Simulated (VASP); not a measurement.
Crystal: MnCrAs.

```xyz
6
Lattice="3.5780 0.0000 0.0000 0.0000 3.5780 0.0000 0.0000 0.0000 6.1263" Properties=species:S:1:pos:R:3 pbc="T T T"
As    1.7890    0.0000    4.4603
As    0.0000    1.7890    1.6660
Mn    1.7890    1.7890    0.0000
Mn    0.0000    0.0000    0.0000
Cr    1.7890    0.0000    2.0505
Cr    0.0000    1.7890    4.0757
```

The cell comes from a database or a generator and needn't be the stable form of this composition.

| Item | Value |
| --- | --- |
| Program | VASP 6.6.1 |
| Task | relaxation of cell and atoms |
| Functional | PBE |
| Potentials or basis | VASP PAW PBE potentials, release 64 (As, Mn, Cr) |
| Cutoff | 580 eV |
| k mesh | 6 × 6 × 4 |
| Occupations | fermi-dirac, width 0.05 eV |
| Spin | collinear spin, ferromagnetic start |
| Starting moments | [0.0, 0.0, 4.0, 4.0, 3.0, 3.0] μB |

At the start: pressure 0.3 GPa; volume 13.07 Å³/atom.

Where does the relaxation end?

Over 25 steps the energy falls by 15.8 meV/atom and the volume is 13.54 Å³/atom (+3.6 %); space group P4/nmm (No. 129, to 0.05 Å); moment 8.40 μB per cell.

The path:
```csv
step,energy change (eV),largest force (eV/Å),pressure (GPa),volume (Å³)
1,0.0000,0.1590,0.27,78.43
2,-0.0045,0.2911,0.94,78.68
3,-0.0319,0.3534,1.57,79.42
4,-0.0667,0.4856,-0.43,80.91
5,-0.0699,0.5228,-1.08,81.47
6,-0.0709,0.5158,-1.12,81.51
7,-0.0737,0.4953,-1.20,81.64
8,-0.0774,0.4574,-1.40,81.89
9,-0.0767,0.4090,-1.72,82.40
10,-0.0785,0.4300,-1.58,82.12
11,-0.0820,0.3894,-1.32,81.96
12,-0.0896,0.2653,-0.49,81.50
13,-0.0905,0.0067,1.32,80.58
14,-0.0925,0.1273,0.46,81.00
15,-0.0933,0.1016,0.35,81.08
16,-0.0946,0.0263,0.02,81.30
17,-0.0947,0.0047,-0.10,81.39
18,-0.0948,0.0032,-0.04,81.35
19,-0.0948,0.0059,-0.01,81.33
20,-0.0948,0.0143,0.05,81.29
21,-0.0948,0.0120,0.03,81.30
22,-0.0948,0.0116,0.00,81.31
23,-0.0948,0.0112,-0.05,81.32
24,-0.0948,0.0084,-0.03,81.31
25,-0.0949,0.0011,0.02,81.27
```

Final structure:
```cif
data_structure
_symmetry_space_group_name_H-M 'P 1'
_symmetry_Int_Tables_number 1
_cell_length_a 3.5722
_cell_length_b 3.5722
_cell_length_c 6.3688
_cell_angle_alpha 90.000
_cell_angle_beta 90.000
_cell_angle_gamma 90.000
_cell_volume 81.27
loop_
_atom_site_label
_atom_site_type_symbol
_atom_site_fract_x
_atom_site_fract_y
_atom_site_fract_z
_atom_site_occupancy
As1 As 0.50000 0.00000 0.73526 1
As2 As 0.00000 0.50000 0.26474 1
Mn1 Mn 0.50000 0.50000 0.00000 1
Mn2 Mn 0.00000 0.00000 0.00000 1
Cr1 Cr 0.50000 0.00000 0.35491 1
Cr2 Cr 0.00000 0.50000 0.64509 1
```

Caveat: only a ferromagnetic start was run, and an antiferromagnetic order may lie lower in energy.

Timing: the PBE cell relaxation behind this (6 atoms in its input) needed 25 min of wall time on one MPI rank of AMD EPYC 9R45 (Zen 5). Launch command: `mpirun -np 1 vasp_std > vasp.out`. The host was shared with other jobs, which can slow a run.
